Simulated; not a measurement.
Write the native input for the program that does the following.

* Task: band structure
* Functional: PBE0
* Potentials or basis: built-in PAW
* Cutoff: 420 eV (not typed: the program's choice for these potentials)
* k mesh: 4 × 4 × 4
* Occupations: fermi-dirac, width 0.05 eV
* Spin: no spin polarisation
* Path: [["G", "X", "S", "R", "A", "Z", "G", "Y", "X1", "A1", "T", "Y"], ["Z", "T"]]
* Points for each segment of the path: 4

Crystal: SnS.

```
Sn S
1.0
     2.07400   -5.74000    0.00000
     2.07400    5.74000    0.00000
     0.00000    0.00000    4.17700
Sn S
2 2
Direct
  0.12000 0.88000 0.75000
  0.88000 0.12000 0.25000
  0.34900 0.65100 0.75000
  0.65100 0.34900 0.25000
```

Measurements of this composition are mostly on another form, of space group No. 62.

The input as run:

input.yaml

```yaml
crystal:
  lattice:
    - [2.074, -5.74, 0.0]
    - [2.074, 5.74, 0.0]
    - [0.0, 0.0, 4.177]
  atoms:
    - { symbol: Sn, position: [0.12, 0.88, 0.75] }
    - { symbol: Sn, position: [0.88, 0.12, 0.25] }
    - { symbol: S, position: [0.349, 0.651, 0.75] }
    - { symbol: S, position: [0.651, 0.349, 0.25] }
hamiltonian:
  xc: pbe0
  pseudopotentials: { kind: paw }
kpoints:
  mp_grid: { grid: [4, 4, 4] }
  band_path:
    path:
      - [[0.0, 0.0, 0.0], [0.2826387658, 0.2826387658, 0.0], [0.0, 0.5, 0.0], [0.0, 0.5, 0.5], [0.2826387658, 0.2826387658, 0.5], [0.0, 0.0, 0.5], [0.0, 0.0, 0.0], [-0.5, 0.5, 0.0], [-0.2826387658, 0.7173612342, 0.0], [-0.2826387658, 0.7173612342, 0.5], [-0.5, 0.5, 0.5], [-0.5, 0.5, 0.0]]
      - [[0.0, 0.0, 0.5], [-0.5, 0.5, 0.5]]
    npoints: 4
scf:
  occupations: { method: fermi_dirac, width: 0.05 }
  n_extra_bands: 10
output:
  forces: true
  stress: true
  eigenvalues: true
  fatbands: false
  write_density: true
  write_potential: true
  elf: true
  volumetric_format: npy
```

Potentials or basis: built-in PAW.

Run with:

```console
$ dft run input.yaml --threads 2 --pin off --max-ram 5632MiB --backend cpu --events-out ev --progress --plain --runs-dir out
```

It gave:

The pressure is -3.0 GPa, the largest force is 0.731 eV/Å and the band gap on the k mesh is 1.85 eV, indirect (least direct gap 2.38 eV). The band gap along the path is 1.63 eV, indirect (least direct gap 1.98 eV).

Caveat: the k mesh misses the band edges, so the gap on the mesh is wider than the one along the path; spin-orbit coupling is left out, which moves the levels of the heavy elements; the cell was measured hot, at 905 K; the PAW data sets come from PBE, with cores solved anew for the run's functional, which leaves a small shift of forces and pressure; the thresholds are loose for stress.

Run time: 5.8 min on 2 threads of Arm Neoverse V2, with other jobs on the host, peak memory 1.7 GiB.
